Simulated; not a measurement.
# Fe2O3 (C2/c): notebook

One crystal, Fe2O3, is run at these levels: PBEsol, PBEsol+D3(BJ), PBEsol+D3(BJ)-ATM; tasks: relaxation of cell and atoms.

All numbers are computed with an electronic-structure code; they aren't measurements. Logs are shortened: lines on timing, memory, paths and dates and some standing lists are left out, and cuts for length are marked.

## 1. The crystal as given

The structure is monoclinic, space group C2/c (No. 15). The conventional cell has a = 8.723 Å, b = 5.036 Å, c = 5.428 Å, α = 90.00°, β = 122.38°, γ = 90.00°. Around Fe (site symmetry 1) lie 6 O at 1.93 to 2.13 Å. O (site symmetry 1) has 4 Fe at 1.93 to 2.11 Å as nearest neighbours. O (site symmetry 2) has 4 Fe at 1.94 to 2.13 Å as nearest neighbours.

## 2. Relaxation of cell and atoms, PBEsol, collinear spin, ferromagnetic start

Input file input.yaml:

```yaml
crystal:
  lattice:
    - [4.3615533019, -2.51777, 0.0]
    - [4.3615533019, 2.51777, 0.0]
    - [-2.9062744645, 0.0, 4.5838597777]
  atoms:
    - { symbol: Fe, position: [0.85527, 0.35527, 0.06581], spin: 3.0 }
    - { symbol: Fe, position: [0.64473, 0.14473, 0.43419], spin: 3.0 }
    - { symbol: Fe, position: [0.14473, 0.64473, 0.93419], spin: 3.0 }
    - { symbol: Fe, position: [0.35527, 0.85527, 0.56581], spin: 3.0 }
    - { symbol: O, position: [0.757, 0.945, 0.752] }
    - { symbol: O, position: [0.055, 0.243, 0.748] }
    - { symbol: O, position: [0.243, 0.055, 0.248] }
    - { symbol: O, position: [0.945, 0.757, 0.252] }
    - { symbol: O, position: [0.441, 0.559, 0.75] }
    - { symbol: O, position: [0.559, 0.441, 0.25] }
hamiltonian:
  xc: pbesol
  pseudopotentials: { kind: paw }
magnetization:
  spin_polarized: true
kpoints:
  mp_grid: { grid: [7, 7, 6] }
scf:
  occupations: { method: fermi_dirac, width: 0.05 }
output:
  forces: true
  stress: true
  eigenvalues: true
relax:
  f_tol: 0.01
  max_steps: 40
  cell: { stress_tol: 0.05 }
```

Potentials or basis: built-in PAW.

Started as:

```console
$ dft run input.yaml --threads 4 --pin off --max-ram 11264MiB --backend cpu --events-out ev --progress --plain --runs-dir out
```

The log of the run:

```text
Warning: RAYON_NUM_THREADS=4 ignored (pool sized by the plan → 4); use --threads N
Engine: dft, aarch64-unknown-linux-gnu
Pseudopotentials: kind: paw
Pseudopotential: Fe, paw, valence charge 16, recommended cutoff 420 eV (normal), Fe.paw
Pseudopotential: O, paw, valence charge 6, recommended cutoff 420 eV (normal), O.paw
Functional definition: PBEsol
  exchange = pbesol_x
  correlation = pbesol_c
Crystal: 10 atoms, lattice volume = 100.674 Å³
Basis set: ecut = 420 eV, 1935 PW (Γ), exchange–correlation on 72×72×80 points (8 copies of the dense FFT grid, shifted against one another)
Bands: 68, of which v1, the nominal top of the filled ones, is band 50 counted from 1 (49 counted from 0)
Symmetry: 4 space group operations
Space group: C2/c (ITA 15), of the structure as read, at distance tolerance 4.7e-5 Å
Magnetic group: BNS 15.85 (UNI 92), of the structure as read, at distance tolerance 4.7e-5 Å
k-points: 88 of 294
Non-local potential: Fe, projectors of the file, l = 0: 3, l = 1: 2, l = 2: 3, l = 3: 1
Non-local potential: O, projectors of the file, l = 0: 2, l = 1: 2, l = 2: 1
PAW form: soft (Blöchl's): semilocal exchange-correlation on the pseudo side does not see the compensation charge
PAW frozen core: Fe, regenerated for the run's functional, and the local potential with it (the file was generated under x = pbe(κ = 0.804, μ = 0.2195149727645171), c = pbe(β = 0.06672455060314922))
PAW frozen core: O, regenerated for the run's functional, and the local potential with it (the file was generated under x = pbe(κ = 0.804, μ = 0.2195149727645171), c = pbe(β = 0.06672455060314922))
PAW one-centre angular grid: Fe, 590 points (default); XC on 64 Gauss nodes
PAW one-centre angular grid: O, 110 points (default); XC on 64 Gauss nodes
Initial density: superposition of atomic densities (chi_scale 0.1, normalization cell, long waves kept (reshape's long-wave potential 0.01 eV rms))
Starting moments: Σ|m| = 12 μB on 4 of 10 sites
Initial wavefunctions: pseudopotential atomic-orbital guess
Functional: x = pbesol(κ = 0.804, μ = 0.12345679012345678), c = pbesol(β = 0.046)
SCF iter   1: F=—  HF=-21155.015925 eV  |F-HF|=—  |Δ(HF+E_count)|=         —  Δρ=7.98e-2 (↑7.98e-2 ↓5.36e-2)  dr2=1.35e1  dr2_m=5.38e-1  M=11.880 μB ∫|m|=11.909 μB  β_m=0.30  ethr=3.10e-3  ⟨swp⟩=5.7  Hψ=39366  notcnv=0  defer=13
Mixer restart at iter 1: flushing history
preconditioner: auto → Kerker (q_TF=auto, 2.725 Å⁻¹)  [metal: Δε(μ)=0.002 eV  Ē_g=11.091 eV  σ=0.050 eV  W_gap=0.01  n_scr=32 (ndim 8)  ℏωp=30.5 eV  f_vac=0.000  D(μ)=14.47/eV (n_scr^D=210)]
spin=Collinear: Kerker preconditioning applied to the charge; magnetization (m = ρ↑ − ρ↓) channel mixes plain (no charge-response kernel on spin).
SCF iter   2: F=—  HF=-21155.762691 eV  |F-HF|=—  |Δ(HF+E_count)|=   7.47e-1  Δρ=3.60e-2 (↑3.60e-2 ↓2.62e-2)  dr2=2.09e0  dr2_m=3.23e-1  M=12.230 μB ∫|m|=12.246 μB  β_m=0.38  ethr=3.10e-3  ⟨swp⟩=3.7  Hψ=24593  notcnv=0  defer=914
SCF iter   3: F=—  HF=-21156.169054 eV  |F-HF|=—  |Δ(HF+E_count)|=   4.06e-1  Δρ=1.77e-2 (↑1.77e-2 ↓1.72e-2)  dr2=5.84e-1  dr2_m=1.10e-1  M=12.388 μB ∫|m|=12.403 μB  β_m=0.65  ethr=2.09e-3  ⟨swp⟩=2.0  Hψ=16025  notcnv=0  defer=922
SCF iter   4: F=—  HF=-21156.226557 eV  |F-HF|=—  |Δ(HF+E_count)|=   5.75e-2  Δρ=6.21e-3 (↑6.02e-3 ↓6.21e-3)  dr2=1.02e-1  dr2_m=3.28e-3  M=12.646 μB ∫|m|=12.665 μB  β_m=0.82  ethr=5.84e-4  ⟨swp⟩=2.6  Hψ=19512  notcnv=0  defer=921
SCF iter   5: F=—  HF=-21156.263778 eV  |F-HF|=—  |Δ(HF+E_count)|=         —  Δρ=1.00e-2 (↑9.05e-3 ↓1.00e-2)  dr2=1.52e-2  dr2_m=7.88e-2  M=13.234 μB ∫|m|=13.247 μB  β_m=0.82  ethr=1.02e-4  ⟨swp⟩=2.7  Hψ=22046  notcnv=0  defer=923
Mixer restart at iter 5: flushing history
SCF iter   6: F=—  HF=-21156.263797 eV  |F-HF|=—  |Δ(HF+E_count)|=   1.93e-5  Δρ=5.80e-3 (↑5.80e-3 ↓4.92e-3)  dr2=3.60e-3  dr2_m=2.46e-2  M=13.415 μB ∫|m|=13.428 μB  β_m=0.91  ethr=1.52e-5  ⟨swp⟩=2.0  Hψ=19279  notcnv=0  defer=923
SCF iter   7: F=—  HF=-21156.265981 eV  |F-HF|=—  |Δ(HF+E_count)|=   2.18e-3  Δρ=2.14e-3 (↑2.14e-3 ↓1.60e-3)  dr2=8.00e-3  dr2_m=1.35e-4  M=13.624 μB ∫|m|=13.635 μB  β_m=0.71  ethr=3.60e-6  ⟨swp⟩=2.0  Hψ=22966  notcnv=0  defer=923
SCF iter   8: F=—  HF=-21156.263217 eV  |F-HF|=—  |Δ(HF+E_count)|=   2.76e-3  Δρ=3.80e-4 (↑2.69e-4 ↓3.80e-4)  dr2=1.49e-4  dr2_m=3.73e-5  M=13.633 μB ∫|m|=13.645 μB  β_m=0.84  ethr=3.60e-6  ⟨swp⟩=2.0  Hψ=22648  notcnv=0  defer=923
SCF iter   9: F=—  HF=-21156.263289 eV  |F-HF|=—  |Δ(HF+E_count)|=   7.21e-5  Δρ=1.99e-4 (↑8.49e-5 ↓1.99e-4)  dr2=2.89e-5  dr2_m=1.17e-5  M=13.645 μB ∫|m|=13.656 μB  β_m=0.92  ethr=1.49e-7  ⟨swp⟩=2.0  Hψ=21320  notcnv=0  defer=923
SCF iter  10: F=—  HF=-21156.263296 eV  |F-HF|=—  |Δ(HF+E_count)|=   6.78e-6  Δρ=2.02e-5 (↑2.02e-5 ↓1.93e-5)  dr2=1.18e-6  dr2_m=3.35e-8  M=13.654 μB ∫|m|=13.665 μB  β_m=0.96  ethr=2.89e-8  ⟨swp⟩=2.0  Hψ=16974  notcnv=0  defer=923
SCF iter  11: F=—  HF=-21156.263297 eV  |F-HF|=—  |Δ(HF+E_count)|=   3.49e-7  Δρ=1.41e-5 (↑6.84e-6 ↓1.41e-5)  dr2=2.60e-7  dr2_m=6.11e-8  M=13.654 μB ∫|m|=13.665 μB  β_m=0.98  ethr=1.18e-9  ⟨swp⟩=2.4  Hψ=20857  notcnv=0  defer=923
SCF iter  12: F=—  HF=-21156.263297 eV  |F-HF|=—  |Δ(HF+E_count)|=   4.82e-8  Δρ=3.80e-6 (↑2.57e-6 ↓3.80e-6)  dr2=5.31e-8  dr2_m=1.53e-9  M=13.653 μB ∫|m|=13.665 μB  β_m=0.99  ethr=2.60e-10  ⟨swp⟩=2.0  Hψ=16078  notcnv=0  defer=923
[... 199 lines left out ...]
SCF converged after 8 iterations
Magnetization: 4.0005 μB (52.0002 up, 47.9998 down)
Absolute magnetization: 4.0757 μB (∫|ρ↑−ρ↓|, with the PAW one-centre terms)
Spin contamination: 0.0313 ħ² per cell (⟨S²⟩ above its minimum at these occupations)
Per-site moments (μB) at R_I (Å): [(0.8536990360051998, 0.7684151741330655), (0.8536990360052003, 0.7684151741330665), (0.8536990360052005, 0.7684151741330665), (0.8536990360051993, 0.7684151741330655), (0.027927951836752753, 0.7710901025564185), (0.027927951836752722, 0.7710901025564181), (0.02792795183675281, 0.7710901025564183), (0.027927951836752597, 0.7710901025564182), (0.04041645576885939, 0.7684151741330655), (0.040416455768859355, 0.7684151741330655)]
Free energy (F): -21158.185206 eV
Harris-Foulkes:  -21158.185206 eV  (|F-HF|=1.09e-11)
Internal energy: -21158.117292 eV  (E = F + TS)
E sigma→0 (E₀):  -21158.151249 eV
Entropy (-TS):   -0.067914 eV (-6.791 meV/atom)
Fermi energy:    14.589336 eV
--- Per-component energies (eV) ---
  E_band       = -1006.733357
  E_kinetic    = 2450.024027
  E_local      = -11352.906067  (includes V_loc(G=0)·N_el)
  E_nonlocal   = 1166.520774
  E_hartree    = 4638.090416
  E_xc         = -904.377259
  E_vxc        = -1165.569512  (∫ρ·V_xc dr)
  E_paw        = -6241.593673  (= ΣΔE_a)
  E_vpaw       = -1381.001708  (= ΣTr[D̂ρ^β])
  E_aug_tail   = 0.018396  (compensation charges beyond the density's cutoff)
  E_ewald      = -10914.822439
  E_core_change = 0.928534  (= ΣΔE_core)
  E_smearing   = -0.067914  (= −TS)
  E_closure    = 0.000000  (closes the sum)
  Σ components = -21158.185206   (vs F -21158.185206, Δ=0.00e0)
--- Forces (eV/Å), atoms counted from 1 ---
  atom   1  Fe     0.00132999     0.00036032    -0.00254746
  atom   2  Fe    -0.00132999     0.00036032     0.00254746
  atom   3  Fe    -0.00132999    -0.00036032     0.00254746
  atom   4  Fe     0.00132999    -0.00036032    -0.00254746
  atom   5  O      0.00123048    -0.00009828     0.00014379
  atom   6  O     -0.00123048    -0.00009828    -0.00014379
  atom   7  O     -0.00123048     0.00009828    -0.00014379
  atom   8  O      0.00123048     0.00009828     0.00014379
  atom   9  O     -0.00000000    -0.00107681     0.00000000
  atom  10  O      0.00000000     0.00107681     0.00000000
  max |Σ_I F_I| component: 0.00e0 eV/Å
--- Stress (GPa, compression-positive) ---
       -0.006802       0.000000       0.010015
        0.000000      -0.018236      -0.000000
        0.010015      -0.000000      -0.029249
  P = ⅓ Tr σ = -0.0181 GPa (-0.181 kbar)
--- Band table (eV; the first three rows and the last of 176) ---
  k-point 0 ↑: bands = ["-73.3899", "-73.3739", "-73.3736", "-73.3594", "-39.8497", "-39.8205", "-39.7041", "-39.6970", "-39.5828", "-39.5628", "-39.5063", "-39.4920", "-39.4896", "-39.4889", "-39.4266", "-39.4257", "-7.0278", "-4.9924", "-4.9080", "-4.8853", "-4.7338", "-4.7146", "5.5244", "6.6880", "6.7093", "6.7956", "6.9007", "6.9253", "7.8601", "7.8952", "7.9991", "8.0748", "8.2000", "8.7877", "9.6512", "10.1828", "10.1889", "11.1897", "11.3381", "11.4096", "11.8782", "12.5745", "12.6092", "12.8852", "12.9591", "13.0027", "13.0389", "13.0586", "13.6942", "14.0602", "14.0687", "14.1388", "15.0490", "15.0852", "15.1578", "15.2372", "16.9310", "16.9350", "17.1102", "17.1212", "20.2136", "23.4856", "26.3164", "26.8124", "26.9715", "27.2131", "27.8742", "27.9565"]
  k-point 1 ↑: bands = ["-73.3892", "-73.3772", "-73.3704", "-73.3600", "-39.8465", "-39.8206", "-39.7054", "-39.6987", "-39.5818", "-39.5646", "-39.5065", "-39.4937", "-39.4905", "-39.4862", "-39.4261", "-39.4254", "-6.9131", "-5.1276", "-4.9348", "-4.8744", "-4.7496", "-4.7261", "5.8094", "6.7224", "6.7395", "6.8117", "6.9459", "6.9848", "7.7481", "7.7740", "7.7987", "8.1868", "8.3052", "8.9858", "9.6576", "10.0315", "10.0347", "10.6866", "11.2271", "11.2869", "12.2158", "12.7389", "12.7470", "12.9176", "12.9295", "12.9607", "13.0573", "13.0796", "13.6051", "14.0068", "14.1153", "14.1184", "15.0762", "15.1147", "15.2811", "15.3570", "16.7978", "16.8023", "16.9916", "17.0074", "20.6231", "23.4874", "26.4364", "26.8972", "27.0593", "27.2661", "27.5938", "27.7012"]
  k-point 2 ↑: bands = ["-73.3872", "-73.3808", "-73.3671", "-73.3616", "-39.8383", "-39.8226", "-39.7075", "-39.7029", "-39.5790", "-39.5691", "-39.5058", "-39.4987", "-39.4877", "-39.4850", "-39.4251", "-39.4247", "-6.5866", "-5.5646", "-4.9026", "-4.8448", "-4.7914", "-4.7581", "6.4358", "6.8308", "6.8385", "7.0053", "7.0588", "7.0652", "7.2941", "7.7484", "7.7659", "8.1844", "8.2823", "9.1259", "9.4324", "9.9657", "9.9748", "10.1743", "10.8189", "10.8493", "12.6822", "12.8394", "12.9249", "12.9825", "12.9900", "13.0206", "13.2358", "13.3204", "13.4189", "13.6761", "14.0308", "14.0484", "15.3198", "15.3409", "15.5724", "15.6341", "16.4524", "16.4643", "16.6633", "16.6956", "21.5961", "23.3000", "26.7557", "27.0549", "27.2261", "27.2678", "27.3215", "27.5058"]
  k-point 87 ↓: bands = ["-72.3202", "-72.3202", "-72.3041", "-72.3041", "-38.7201", "-38.7201", "-38.5872", "-38.5872", "-38.5543", "-38.5543", "-38.5170", "-38.5170", "-38.4879", "-38.4879", "-38.4529", "-38.4529", "-5.8161", "-5.8161", "-4.9127", "-4.9127", "-4.8132", "-4.8132", "6.3117", "6.3117", "7.0372", "7.0372", "7.5260", "7.5260", "8.0068", "8.0068", "8.5576", "8.5576", "9.0136", "9.0136", "9.5825", "9.5825", "10.1925", "10.1925", "11.0702", "11.0702", "13.1144", "13.1144", "14.0313", "14.0313", "14.2336", "14.2336", "14.5527", "14.5527", "14.6153", "14.6153", "14.9576", "14.9576", "15.9571", "15.9571", "16.4301", "16.4301", "16.7866", "16.7866", "17.0076", "17.0076", "23.5935", "23.5935", "24.9248", "24.9248", "26.8791", "26.8791", "28.2236", "28.2236"]
--- Relaxed structure (10 steps of the walk, 9 accepted, 2 SCFs on fresh bases) ---
  F+E_penalty+E_count = -21158.18520597 eV   max|allowed force component| = 2.547e-3 eV/Å   (the final SCF, on the basis selected at the relaxed cell)
  cell:  # Å, volume = 84.0245 Å³
    - [4.089384554814149, -2.3365223021025376, -0.012497990717524035]
    - [4.089384554814149, 2.3365223021025376, -0.012497990717524035]
    - [-2.738052734315293, 0.0, 4.405285157201318]
  atoms:
    - { symbol: Fe, position: [0.8438265799925281, 0.3438246997064161, 0.03599071092769485] }
    - { symbol: Fe, position: [0.656175300293584, 0.15617342000747186, 0.4640092890723051] }
    - { symbol: Fe, position: [0.15617342000747195, 0.656175300293584, 0.9640092890723051] }
    - { symbol: Fe, position: [0.34382469970641616, 0.8438265799925282, 0.5359907109276948] }
    - { symbol: O, position: [0.7488999808411378, 0.9354141821880488, 0.7463762516129143] }
    - { symbol: O, position: [0.06458581781195122, 0.25110001915886226, 0.7536237483870855] }
    - { symbol: O, position: [0.2511000191588623, 0.06458581781195125, 0.2536237483870856] }
    - { symbol: O, position: [0.935414182188049, 0.748899980841138, 0.2463762516129143] }
    - { symbol: O, position: [0.4347436829718733, 0.565256317028127, 0.7499999999999999] }
    - { symbol: O, position: [0.565256317028127, 0.4347436829718733, 0.24999999999999997] }
```

Wall time 5.9 min (4 threads of Arm Neoverse V2, shared host); peak memory 1.1 GiB.

Results:

```yaml
Free_energy: -21158.1852 eV
Relaxed_volume: 8.40 Å³/atom
Relaxed_cell: a = 4.710 Å, b = 4.710 Å, c = 5.187 Å, α = 117.43°, β = 117.43°, γ = 59.48°
Space_group_after_relaxing_to_0.05_Å: C2/c (No. 15)
Energy_gained_by_relaxing: 192.2 meV/atom
Ionic_steps: 11
Pressure_after_relaxing: 0.0 GPa
Band_gap_on_the_k_mesh: none (metal or under the smearing width)
Net_moment: 4.00 μB per cell
Absolute_moment: 4.08 μB per cell
Site_moments: Fe +0.85; O +0.03, +0.04 μB
```

Forces on the atoms (eV/Å):
```
Fe   0.001  0.000 -0.003
Fe  -0.001  0.000  0.003
Fe  -0.001  0.000  0.003
Fe   0.001  0.000 -0.003
O    0.001  0.000  0.000
O   -0.001  0.000  0.000
O   -0.001  0.000  0.000
O    0.001  0.000  0.000
O    0.000 -0.001  0.000
O    0.000  0.001  0.000
```

The path:
| step | energy change (eV) | largest force (eV/Å) | volume (Å³) |
| --- | --- | --- | --- |
| 1 | 0.0000 | 0.9549 | 100.67 |
| 2 | -0.5359 | 0.9274 | 97.22 |
| 3 | -1.7307 | 0.8466 | 86.29 |
| 4 | -1.9313 | 0.2848 | 85.21 |
| 5 | -1.9605 | 0.0558 | 83.63 |
| 6 | -1.9622 | 0.0417 | 84.26 |
| 7 | -1.9624 | 0.0371 | 84.25 |
| 8 | -1.9626 | 0.0069 | 84.24 |
| 9 | -1.9214 | 0.0064 | 84.24 |
| 10 | -1.9234 | 0.0029 | 84.02 |
| 11 | -1.9219 | 0.0029 | 84.02 |

Final structure:
```
Fe O
1.0
     4.08938   -2.33652   -0.01250
     4.08938    2.33652   -0.01250
    -2.73805    0.00000    4.40529
Fe O
4 6
Direct
  0.84383 0.34382 0.03599
  0.65618 0.15617 0.46401
  0.15617 0.65618 0.96401
  0.34382 0.84383 0.53599
  0.74890 0.93541 0.74638
  0.06459 0.25110 0.75362
  0.25110 0.06459 0.25362
  0.93541 0.74890 0.24638
  0.43474 0.56526 0.75000
  0.56526 0.43474 0.25000
```

Caveat: the volume moved by over 15 %; the plane-wave basis is chosen anew once the cell has moved, so the energies of steps on either side of that aren't comparable; the pressure holds a Pulay correction of +1.1 GPa for the finite cutoff; semilocal functionals often make such compounds metallic where correlation or magnetic order opens a gap, which also shifts bond lengths; only a ferromagnetic start was run, and an antiferromagnetic order may lie lower in energy; the PAW data sets come from PBE, with cores solved anew for the run's functional, which leaves a small shift of forces and pressure. With open d or f shells a metallic result of PBEsol can be an artefact of self-interaction; +U or a hybrid may open a gap.

## 3. Relaxation of cell and atoms, PBEsol+D3(BJ), collinear spin, ferromagnetic start

input.yaml, as its differences from that of step 2:

```diff
@@ -19,2 +19,3 @@
   pseudopotentials: { kind: paw }
+  dispersion: d3bj
 magnetization:
@@ -29,2 +30,6 @@
   eigenvalues: true
+  write_density: true
+  write_potential: true
+  elf: true
+  volumetric_format: npy
 relax:
```

Potentials or basis: built-in PAW.

Started as:

```console
$ dft run input.yaml --threads 4 --pin off --max-ram 11264MiB --backend cpu --events-out ev --progress --plain --runs-dir out
```

It took 8.3 min on 4 threads of Arm Neoverse V2, shared host; peak memory 1.1 GiB.

Results (log left out):

- Free energy: -21159.8111 eV
- Relaxed volume: 8.31 Å³/atom
- Relaxed cell: a = 4.694 Å, b = 4.694 Å, c = 5.171 Å, α = 117.46°, β = 117.46°, γ = 59.43°
- Space group after relaxing (to 0.05 Å): C2/c (No. 15)
- Energy gained by relaxing: 220.5 meV/atom
- Ionic steps: 16
- Pressure after relaxing: 0.0 GPa
- Largest force after relaxing: 0.004 eV/Å
- Band gap on the k mesh: none (metal or under the smearing width)
- Net moment: 4.00 μB per cell
- Absolute moment: 4.07 μB per cell
- Site moments: Fe +0.85; O +0.03, +0.04 μB

Forces on the atoms (eV/Å):
```
Fe  -0.002  0.000  0.003
Fe   0.002  0.000 -0.003
Fe   0.002  0.000 -0.003
Fe  -0.002  0.000  0.003
O    0.002  0.001  0.000
O   -0.002  0.001  0.000
O   -0.002 -0.001  0.000
O    0.002 -0.001  0.000
O    0.000 -0.001  0.000
O    0.000  0.001  0.000
```

The path:
```csv
step,energy change (eV),largest force (eV/Å),volume (Å³)
1,0.0000,0.9582,100.67
2,-0.6516,0.9810,96.59
3,-1.3256,0.5682,92.60
4,-1.9825,0.5738,87.64
5,-2.2321,0.1490,82.11
6,-2.2435,0.1511,83.35
7,-2.2453,0.0728,83.35
8,-2.2460,0.0057,83.34
9,-2.2460,0.0052,83.35
10,-2.2458,0.0274,83.40
11,-2.2464,0.0135,83.31
12,-2.2464,0.0030,83.33
13,-2.2042,0.0022,83.33
14,-2.2060,0.0023,83.13
15,-2.2061,0.0037,83.12
16,-2.2048,0.0037,83.12
```

Final structure:
```cif
data_structure
_symmetry_space_group_name_H-M 'P 1'
_symmetry_Int_Tables_number 1
_cell_length_a 4.6936
_cell_length_b 4.6936
_cell_length_c 5.1711
_cell_angle_alpha 117.455
_cell_angle_beta 117.455
_cell_angle_gamma 59.430
_cell_volume 83.12
loop_
_atom_site_label
_atom_site_type_symbol
_atom_site_fract_x
_atom_site_fract_y
_atom_site_fract_z
_atom_site_occupancy
Fe1 Fe 0.84365 0.34363 0.03579 1
Fe2 Fe 0.65637 0.15635 0.46421 1
Fe3 Fe 0.15635 0.65637 0.96421 1
Fe4 Fe 0.34363 0.84365 0.53579 1
O1 O 0.74881 0.93489 0.74597 1
O2 O 0.06511 0.25119 0.75403 1
O3 O 0.25119 0.06511 0.25403 1
O4 O 0.93489 0.74881 0.24597 1
O5 O 0.43422 0.56578 0.75000 1
O6 O 0.56578 0.43422 0.25000 1
```

Levels at points of the mesh, in eV from the Fermi level:
Spin up:
```tsv
k point	band 48	band 49	band 50	band 51	band 52	band 53	band 54	band 55	band 56	band 57
(0.00, 0.00, 0.00)	-1.55	-0.89	-0.52	-0.51	-0.43	0.48	0.52	0.58	0.67	2.39
(0.00, 0.00, -0.50)	-1.31	-0.91	-0.91	-0.81	-0.81	1.14	1.14	1.15	1.15	1.72
```
Spin down:
```tsv
k point	band 46	band 47	band 48	band 49	band 50	band 51
(0.00, 0.00, 0.00)	-0.74	-0.73	-0.40	0.31	0.37	0.45
(0.00, 0.00, -0.50)	-0.18	-0.15	-0.15	0.00	0.00	0.02
```

Caveat: the volume moved by over 15 %; the plane-wave basis is chosen anew once the cell has moved, so the energies of steps on either side of that aren't comparable; the pressure holds a Pulay correction of +1.1 GPa for the finite cutoff; semilocal functionals often make such compounds metallic where correlation or magnetic order opens a gap, which also shifts bond lengths; only a ferromagnetic start was run, and an antiferromagnetic order may lie lower in energy; pairwise dispersion overbinds metals, which lowers pressure and volume; the PAW data sets come from PBE, with cores solved anew for the run's functional, which leaves a small shift of forces and pressure. With open d or f shells a metallic result of PBEsol can be an artefact of self-interaction; +U or a hybrid may open a gap.

(Continued in part 2 of 2.)
